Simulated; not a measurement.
# Zr2Ga: relaxation and properties

The task here is to estimate one member of a computed series from the others.

Program: an electronic-structure code. Level of theory: DFT PBEsol, scalar-relativistic, plane waves, PAW. These are calculated values, not measurements.

### The starting structure

Symmetry: I4/mcm, No. 140, tetragonal system. The conventional cell has a = 6.708 Å, b = 6.708 Å, c = 5.437 Å, α = 90.00°, β = 90.00°, γ = 90.00°. Around Zr (site symmetry m2m) lie 4 Ga at 2.88 Å and 7 Zr at 2.93 to 3.42 Å. Ga (site symmetry 422) is surrounded by 2 Ga at 2.72 Å and 8 Zr at 2.88 Å.

Structure file:

```cif
data_structure
_symmetry_space_group_name_H-M 'P 1'
_symmetry_Int_Tables_number 1
_cell_length_a 5.4671
_cell_length_b 5.4671
_cell_length_c 5.4671
_cell_angle_alpha 104.315
_cell_angle_beta 104.315
_cell_angle_gamma 120.364
_cell_volume 122.33
loop_
_atom_site_label
_atom_site_type_symbol
_atom_site_fract_x
_atom_site_fract_y
_atom_site_fract_z
_atom_site_occupancy
Zr1 Zr 0.15430 0.65430 0.80860 1
Zr2 Zr 0.65430 0.84570 0.50000 1
Zr3 Zr 0.84570 0.34570 0.19140 1
Zr4 Zr 0.34570 0.15430 0.50000 1
Ga1 Ga 0.75000 0.75000 0.00000 1
Ga2 Ga 0.25000 0.25000 0.00000 1
```

The structure comes from the Crystallography Open Database.

The first run:

(A quick probe on a coarse mesh, which set the mesh and smearing, is not shown.)

input.yaml

```yaml
crystal:
  lattice:
    - [-3.354, 3.354, 2.7185]
    - [3.354, -3.354, 2.7185]
    - [3.354, 3.354, -2.7185]
  atoms:
    - { symbol: Zr, position: [0.1543, 0.6543, 0.8086] }
    - { symbol: Zr, position: [0.6543, 0.8457, 0.5] }
    - { symbol: Zr, position: [0.8457, 0.3457, 0.1914] }
    - { symbol: Zr, position: [0.3457, 0.1543, 0.5] }
    - { symbol: Ga, position: [0.75, 0.75, 0.0] }
    - { symbol: Ga, position: [0.25, 0.25, 0.0] }
basis:
  ecutwfc: 420
kpoints:
  mp_grid: { grid: [8, 8, 8] }
hamiltonian:
  xc: pbesol
scf:
  occupations: { method: gaussian, width: 0.1 }
output:
  forces: true
  stress: true
  eigenvalues: true
relax:
  adjacent_minimum: "off"
  f_tol: 0.005
  max_steps: 80
  cell: { stress_tol: 0.05 }
```

Launch:

```sh
dft run input.yaml --threads 1 --pin off --max-ram 2560MiB --backend cpu --events-out ev --progress --plain --runs-dir out
```

Among the steps run: Relaxing cell and atoms; Electronic structure at the relaxed geometry; Volume × 0.97; The cell scaled to 1.03 of its volume; Volume × 0.94; The cell scaled to 1.06 of its volume.

One table of the session follows, with a row left open; its other results are not shown here.

It belongs to the step «Equation of state». 

```
volume (Å³/atom)  energy above the lowest point (meV/atom)  pressure (GPa)
          18.525                                      28.0            8.00
          19.116                                       6.6            3.71
          19.708                                       0.0           -0.01
          20.299                                         ?               ?
          20.890                                      23.7           -6.02
```

**Question.** Estimate the row for volume (Å³/atom) = 20.299.

Worked estimate for «energy above the lowest point (meV/atom)». A straight line through the neighbours (19.708, 0.0) and (20.890, 23.7) gives 0.0 + (23.7 − 0.0) × (20.299 − 19.708) / (20.890 − 19.708) = 11.8; a parabola fitted to 3 rows on both sides gives 5.7.

As computed: energy above the lowest point (meV/atom): 6.3; pressure (GPa): -3.23. In «energy above the lowest point (meV/atom)» the line misses by +5.5 and the parabola by -0.6.

Wall time of the runs with 6 atoms in the input, where recorded: PBEsol single point (2 runs), 4.4 s to 1.9 min each; PBEsol fixed-volume relaxation (4 runs), 76 to 81 s each; PBEsol cell relaxation, 1.7 min. They ran on one thread of Arm Neoverse V1. Each time covers all that its run computed. The hosts were shared with other jobs. The program was a development build.
